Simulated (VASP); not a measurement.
# TlCl (Fm-3m) in VASP: notebook

Aim: see how the results for TlCl move with the level of theory and the settings. Levels: HSE(alpha, omega). Tasks: single point.

Program: VASP 6.6.1. These are calculated values, not measurements. Logs are shortened: lines on timing, memory, paths and dates and some standing lists are left out, and cuts for length are marked.

## Step 1: The structure

It takes space group Fm-3m (No. 225, cubic). Conventional cell: a = 6.439 Å, b = 6.439 Å, c = 6.439 Å, α = 90.00°, β = 90.00°, γ = 90.00°. Around Tl (site symmetry m-3m) lie 6 Cl at 3.22 Å. Around Cl (site symmetry m-3m) lie 6 Tl at 3.22 Å.

The cell comes from a database or a generator and needn't be the stable form of this composition.

## Step 2: Single point, HSE(alpha, omega)

File POSCAR:

```
TlCl
1.0
    0.0000000000      3.2195507644      3.2195507644
    3.2195507644      0.0000000000      3.2195507644
    3.2195507644      3.2195507644      0.0000000000
Tl Cl
1 1
Direct
    0.0000000000      0.0000000000      0.0000000000
    0.5000000000      0.5000000000      0.5000000000
```

File INCAR.step1:

```
PREC = Accurate ; ENCUT = 520
EDIFF = 1E-5 ; ISMEAR = -1
SIGMA = 0.05 ; LREAL = F
LASPH = T ; NELM = 100
ALGO = Normal ; ISIF = 2
LWAVE = T ; LCHARG = F
NBANDS = 17 ; GGA = PE
```

File INCAR.step2:

```
PREC = Accurate ; ENCUT = 520
EDIFF = 1E-6 ; ISMEAR = -1
SIGMA = 0.05 ; LREAL = F
LASPH = T ; NELM = 100
ALGO = Normal ; ISIF = 2
LWAVE = F ; LCHARG = F
GGA = PE ; LHFCALC = T
HFSCREEN = 0.2 ; AEXX = 0.3
PRECFOCK = Fast ; NBANDS = 17
ISTART = 1
```

File KPOINTS:

```
regular mesh
0
Gamma
  4 4 4
```

Potentials or basis: VASP PAW PBE potentials, release 64 (Tl_d, Cl).

On the command line:

```bash
$ cat potpaw_PBE.64/Tl_d/POTCAR potpaw_PBE.64/Cl/POTCAR > POTCAR
$ cp INCAR.step1 INCAR
$ mpirun -np 1 vasp_std > vasp.out
$ cp INCAR.step2 INCAR
$ mpirun -np 1 vasp_std > vasp.out
```

OUTCAR:

```text
PREC = Accurate
   ENCUT = 520
   EDIFF = 1E-6
   ISMEAR = -1
   LREAL = F
   LASPH = T
   NELM = 100
   ISIF = 2
   GGA = PE
   LHFCALC = T
   HFSCREEN = 0.2
   AEXX = 0.3
   PRECFOCK = Fast
   ISTART = 1

 ion  position               nearest neighbor table
   1  0.000  0.000  0.000-   2 3.22   2 3.22   2 3.22   2 3.22   2 3.22   2 3.22
   2  0.500  0.500  0.500-   1 3.22   1 3.22   1 3.22   1 3.22   1 3.22   1 3.22

  LATTYP: Found a face centered cubic cell.
 ALAT       =     6.4391015288

  Lattice vectors:

 A1 = (   0.0000000000,   3.2195507644,   3.2195507644)
 A2 = (   3.2195507644,   0.0000000000,   3.2195507644)
 A3 = (   3.2195507644,   3.2195507644,   0.0000000000)

Analysis of symmetry for initial positions (statically):
=====================================================================
 Subroutine PRICEL returns:
 Original cell was already a primitive cell.

 Routine SETGRP: Setting up the symmetry group for a
 face centered cubic supercell.

 Subroutine GETGRP returns: Found 48 space group operations
 (whereof 48 operations were pure point group operations)
 out of a pool of 48 trial point group operations.

The static configuration has the point symmetry O_h .

Analysis of symmetry for dynamics (positions and initial velocities):
=====================================================================
 Subroutine PRICEL returns:
 Original cell was already a primitive cell.

 Routine SETGRP: Setting up the symmetry group for a
 face centered cubic supercell.

 Subroutine GETGRP returns: Found 48 space group operations
 (whereof 48 operations were pure point group operations)
 out of a pool of 48 trial point group operations.

The dynamic configuration has the point symmetry O_h .

 Subroutine INISYM returns: Found 48 space group operations
 (whereof 48 operations are pure point group operations),
 and found     1 'primitive' translations

----------------------------------------------------------------------------------------

                                     Primitive cell

  volume of cell :      66.7446

  direct lattice vectors                    reciprocal lattice vectors
[... 72 lines left out ...]
   EDIFFG = 0.1E-04   stopping-criterion for IOM
   NSW    =      0    number of steps for IOM
   IBRION =     -1    ionic relax: 0-MD 1-quasi-New 2-CG
   NFREE  =      0    steps in history (QN), initial steepest desc. (CG)
   ISIF   =      2    stress and relaxation
   ISYM   =      3    0-nonsym 1-usesym 2-fastsym
   POTIM  = 0.5000    time-step for ionic-motion
   TEBEG  =    0.0;   TEEND  =   0.0 temperature during run
   PSTRESS=    0.0 pullay stress
   NELECT =      20.0000    total number of electrons
   NUPDOWN=      -1.0000    fix difference up-down
   EMIN   =  10.00;   EMAX   =-10.00  energy-range for DOS
   EFERMI =   0.00;   METHOD = LEGACY
   ISMEAR =    -1;   SIGMA  =   0.05  broadening in eV -4-tet -1-fermi 0-gaus
   EFERMI_NEDOS =   21; number of points for ismear=-14 and -15
   IALGO  =     38    algorithm
   IMIX   =      1    mixing-type and parameters
     AMIX     =   0.40;   BMIX     =  1.00
     AMIX_MAG =   1.60;   BMIX_MAG =  1.00
  volume/ion in A,a.u.               =      33.37       225.21
  Fermi-wavevector in a.u.,A,eV,Ry     =   1.095501  2.070197 16.328665  1.200123
  Thomas-Fermi vector in A             =   2.231826
   LORBIT       =      0    0 simple, 1 ext, 2 COOP (PROOUT), +10 PAW based schemes
   GGA     = PE    functional components
   LHFCALC =     T    Hartree Fock is set to
   PRECFOCK=fast      Normal, Fast or Accurate (Low or Medium for compatibility)
   ENCUT4O =  -1.0   cutoff for four orbital integrals eV
   NKREDX  =     1    reduce k-point grid by
   NKREDY  =     1    reduce k-point grid by
   NKREDZ  =     1    reduce k-point grid by
   AEXX    =    0.3000 exact exchange contribution
   HFSCREEN=    0.2000 screening length (either q_TF or 0.3 A-1)
   HFSCREENC=   0.2000 screening length for correlation (either q_TF or 0.3 A-1)
   ENCUTFOCK=  -1.0 apply spherical cutoff to Coloumb kernel
   IVDW    =     0    specifies the selected vdW correction
   LEPSILON=     F    determine dielectric tensor
   LRPA    =     F    only Hartree local field effects (RPA)
 non-spin polarized calculation
  energy-cutoff  :      520.00
  volume of cell :       66.74
 maximum number of plane-waves:      1812
 NGX is ok and might be reduce to    36
  NGX = 18; NGY = 18; NGZ = 18

 number of electron      20.0000001 magnetization

 Free energy of the ion-electron system (eV)
  ---------------------------------------------------
  ext. energy  EPLUGINS =         0.00000000
  ---------------------------------------------------
  free energy    TOTEN  =        -7.51327867 eV

  energy without entropy =       -7.51327867  energy(sigma->0) =       -7.51327867

 E-fermi :   2.0773     XC(G=0):  -6.5316

 val. band max:        0.9539184960   @ k =   0.5000   0.0000   0.0000
 cond. band min:       4.3073965329   @ k =   0.5000   0.0000   0.0000
 fundamental gap:      3.3534780369
 Fermi energy:         2.0772889001

 k-point     1 :       0.0000    0.0000    0.0000
  band No.  band energies     occupation
      1     -14.7513      2.00000
      2     -10.3389      2.00000
      3     -10.3389      2.00000
      4     -10.3389      2.00000
      5     -10.3279      2.00000
      6     -10.3279      2.00000
[... 137 lines left out ...]
      4     -10.3258      2.00000
      5     -10.2854      2.00000
      6     -10.2317      2.00000
[... 9 lines left out ...]
     16      14.7340      0.00000
     17      15.9763      0.00000

------------------------ aborting loop because EDIFF is reached ----------------------------------------

  FORCE on cell =-STRESS in cart. coord.  units (eV):
  Direction    XX          YY          ZZ          XY          YZ          ZX
  --------------------------------------------------------------------------------------
  -------------------------------------------------------------------------------------
  Total        0.2956047      0.2956047      0.2956047     -0.0000000     -0.0000000      0.0000000
  in kB        7.0958764      7.0958764      7.0958764     -0.0000000     -0.0000000      0.0000000
  external PRESSURE =       7.0958764 kB  Pullay stress =       0.0000000 kB

 VOLUME and BASIS-vectors are now :
 -----------------------------------------------------------------------------
  energy-cutoff  :      520.00
  volume of cell :       66.74
      direct lattice vectors                 reciprocal lattice vectors
     0.000000000  3.219550764  3.219550764    -0.155301170  0.155301170  0.155301170
     3.219550764  0.000000000  3.219550764     0.155301170 -0.155301170  0.155301170
     3.219550764  3.219550764  0.000000000     0.155301170  0.155301170 -0.155301170

 POSITION                                       TOTAL-FORCE (eV/Angst)
 -----------------------------------------------------------------------------------
      0.00000      0.00000      0.00000         0.000000      0.000000      0.000000
      3.21955      3.21955      3.21955        -0.000000     -0.000000     -0.000000
 -----------------------------------------------------------------------------------
    total drift:                               -0.000000     -0.000000     -0.000000

  FREE ENERGIE OF THE ION-ELECTRON SYSTEM (eV)
  ---------------------------------------------------
  free  energy   TOTEN  =        -7.5132786705 eV

  energy  without entropy=       -7.5132786704  energy(sigma->0) =       -7.51327867
```

OSZICAR.step1:

```text
N       E                     dE             d eps       ncg     rms          rms(c)
DAV:   1     0.101119372017E+03    0.10112E+03   -0.10089E+04   280   0.103E+03
DAV:   2    -0.165044541337E+01   -0.10277E+03   -0.98641E+02   353   0.224E+02
DAV:   3    -0.643527270692E+01   -0.47848E+01   -0.47748E+01   298   0.423E+01
DAV:   4    -0.648155615218E+01   -0.46283E-01   -0.46275E-01   382   0.477E+00
DAV:   5    -0.648222484214E+01   -0.66869E-03   -0.66867E-03   333   0.528E-01    0.335E+00
DAV:   6    -0.610729790694E+01    0.37493E+00   -0.79124E-01   303   0.409E+00    0.210E+00
DAV:   7    -0.609411783288E+01    0.13180E-01   -0.17743E-01   314   0.170E+00    0.127E+00
DAV:   8    -0.610081371006E+01   -0.66959E-02   -0.27959E-02   296   0.107E+00    0.340E-01
DAV:   9    -0.609961883880E+01    0.11949E-02   -0.70728E-03   324   0.396E-01    0.947E-02
DAV:  10    -0.610013623730E+01   -0.51740E-03   -0.93771E-04   290   0.160E-01    0.272E-02
DAV:  11    -0.610016275359E+01   -0.26516E-04   -0.38735E-04   339   0.888E-02    0.226E-02
DAV:  12    -0.610015539119E+01    0.73624E-05   -0.42884E-05   313   0.373E-02
   1 F= -.61001554E+01 E0= -.61001554E+01  d E =-.109567E-09
```

Run time: 1.9 min. Hardware: 1 thread of Intel Xeon 6975P-C (Granite Rapids), shared host; peak memory 0.3 GiB.

What came out:

```
Free energy            : -7.5133 eV
Pressure               : 0.7 GPa
Band gap on the k mesh : 3.35 eV, direct
```

Caveat: the k mesh is coarse (spacing up to 0.42 Å⁻¹), so the values aren't converged, least of all with exact exchange; the PAW data sets were made with another functional, which shifts forces and pressure a little; spin-orbit coupling is left out, which as a rule narrows the gap of such compounds by several tenths of an eV. A k mesh can miss the band edges.

## Step 3: Single point, HSE(alpha, omega)

POSCAR is that of step 2.

INCAR.step1 is that of step 2.

INCAR.step2, as its differences from that of step 2:

```diff
@@ -7,3 +7,3 @@
 GGA = PE ; LHFCALC = T
-HFSCREEN = 0.2 ; AEXX = 0.3
+HFSCREEN = 0.2 ; AEXX = 0.4
 PRECFOCK = Fast ; NBANDS = 17
```

KPOINTS is that of step 2.

Potentials or basis: VASP PAW PBE potentials, release 64 (Tl_d, Cl).

On the command line:

```bash
$ cat potpaw_PBE.64/Tl_d/POTCAR potpaw_PBE.64/Cl/POTCAR > POTCAR
$ cp INCAR.step1 INCAR
$ mpirun -np 1 vasp_std > vasp.out
$ cp INCAR.step2 INCAR
$ mpirun -np 1 vasp_std > vasp.out
```

Wall time 1.8 min (1 thread of Intel Xeon 6975P-C (Granite Rapids), shared host); peak memory 0.3 GiB.

It converged, with:

```
Free energy            : -8.0127 eV
Pressure               : 0.7 GPa
Band gap on the k mesh : 3.67 eV, direct
```

Levels at points of the mesh, in eV from the valence-band top:
```tsv
k point	band 8	band 9	band 10	band 11	band 12	band 13
(0.00, 0.00, 0.00)	-2.51	-2.51	-2.51	8.71	8.71	8.71
(0.50, 0.00, 0.00)	-2.34	-2.34	0.00	3.67	6.28	6.28
(0.50, 0.50, 0.00)	-3.57	-2.98	-2.98	6.47	7.83	7.93
```

Caveat: the k mesh is coarse (spacing up to 0.42 Å⁻¹), so the values aren't converged, least of all with exact exchange; the PAW data sets were made with another functional, which shifts forces and pressure a little; spin-orbit coupling is left out, which as a rule narrows the gap of such compounds by several tenths of an eV.

## Step 4: Single point, HSE(alpha, omega)

POSCAR is that of step 3.

INCAR.step1 is that of step 3.

INCAR.step2, as its differences from that of step 3:

```diff
@@ -7,3 +7,3 @@
 GGA = PE ; LHFCALC = T
-HFSCREEN = 0.2 ; AEXX = 0.4
+HFSCREEN = 0.2 ; AEXX = 0.5
 PRECFOCK = Fast ; NBANDS = 17
```

KPOINTS is that of step 3.

On the command line:

```bash
$ cat potpaw_PBE.64/Tl_d/POTCAR potpaw_PBE.64/Cl/POTCAR > POTCAR
$ cp INCAR.step1 INCAR
$ mpirun -np 1 vasp_std > vasp.out
$ cp INCAR.step2 INCAR
$ mpirun -np 1 vasp_std > vasp.out
```

Wall time 1.9 min (1 thread of Intel Xeon 6975P-C (Granite Rapids), shared host); peak memory 0.3 GiB.

The run converged. Its results:

| Quantity | Value |
| --- | --- |
| Free energy | -8.5252 eV |
| Pressure | 0.6 GPa |
| Band gap on the k mesh | 3.99 eV, direct |

Levels at points of the mesh, in eV from the valence-band top:
| k point | band 7 | band 8 | band 9 | band 10 | band 11 | band 12 | band 13 | band 14 |
| --- | --- | --- | --- | --- | --- | --- | --- | --- |
| (0.00, 0.00, 0.00) | -4.16 | -2.69 | -2.69 | -2.69 | 9.17 | 9.17 | 9.17 | 10.89 |
| (0.50, 0.00, 0.00) | -5.85 | -2.53 | -2.53 | 0.00 | 3.99 | 6.66 | 6.66 | 11.28 |
| (0.50, 0.50, 0.00) | -3.96 | -3.58 | -3.17 | -3.17 | 6.83 | 8.15 | 8.35 | 8.35 |

Caveat: the k mesh is coarse (spacing up to 0.42 Å⁻¹), so the values aren't converged, least of all with exact exchange; the PAW data sets were made with another functional, which shifts forces and pressure a little; spin-orbit coupling is left out, which as a rule narrows the gap of such compounds by several tenths of an eV. A k mesh can miss the band edges.

## Step 5: Overview

```csv
share of exact exchange,gap on the mesh (eV),pressure (GPa)
0.3,3.35,0.7
0.4,3.67,0.7
0.5,3.99,0.6
```

Alike in all rows: task single point; level HSE(alpha, omega); potentials or basis VASP PAW PBE potentials, release 64 (Tl_d, Cl); no spin polarisation; cell as given; k mesh 4 × 4 × 4; cutoff (eV) 520; smearing fermi-dirac 0.05 eV; the mesh is coarse, so values aren't converged.

Caveats: all runs use coarse meshes; the PAW data sets were made with another functional, which shifts forces and pressure a little; spin-orbit coupling is left out, which as a rule narrows the gap of such compounds by several tenths of an eV.

Absolute energies hang on the potentials; compare differences alone.
